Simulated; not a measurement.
NiH2O2:

```
Ni O H
1.0
     3.12680    0.00000    0.00000
    -1.56340    2.70789    0.00000
     0.00000    0.00000    4.60600
Ni O H
1 2 2
Direct
  0.00000 0.00000 0.00000
  0.66667 0.33333 0.78470
  0.33333 0.66667 0.21530
  0.66667 0.33333 0.54630
  0.33333 0.66667 0.45370
```

Base run:

- Program: an electronic-structure code
- Functional: PBE0
- Potentials or basis: built-in PAW
- Cutoff: 420 eV (not typed: the program's choice for these potentials)
- k mesh: 6 × 6 × 4
- Occupations: fermi-dirac, width 0.05 eV
- Spin: collinear spin, ferromagnetic start
- Starting moments: [1.0, 0.0, 0.0, 0.0, 0.0] μB

Its results: band gap on the k mesh 4.50 eV, indirect (least direct gap 4.66 eV); pressure -11.4 GPa; net moment 2.00 μB per cell; site moments Ni +1.72; O +0.07; H +0.00 μB; largest force 4.618 eV/Å.

Problem. The run is repeated on the same cell with these changes: functional from PBE0 to HSE06. What comes out?

Solution. Band gap on the k mesh 3.77 eV, indirect (least direct gap 3.92 eV); pressure -11.2 GPa; net moment 2.00 μB per cell; site moments Ni +1.72; O +0.07; H +0.00 μB; largest force 4.619 eV/Å.

Caveats: the magnetic or orbital state may not be the lowest; a cell with one magnetic atom can't hold antiferromagnetic order, which such compounds often take; the PAW data sets come from PBE, with cores solved anew for the run's functional, which leaves a small shift of forces and pressure; forces of over 1 eV/Å show positions far from the minimum, so gaps and moduli don't describe the material at rest; the thresholds are loose for stress.

Wall-clock times with 5 atoms in the input: HSE06 band structure, 79 s; PBE0 band structure, 80 s. They ran on one NVIDIA H100 GPU, with 2 threads of AMD EPYC 7R13 (Zen 3). The times give a sense of scale, and aren't a controlled comparison. The hosts were shared with other jobs. The program was a development build.
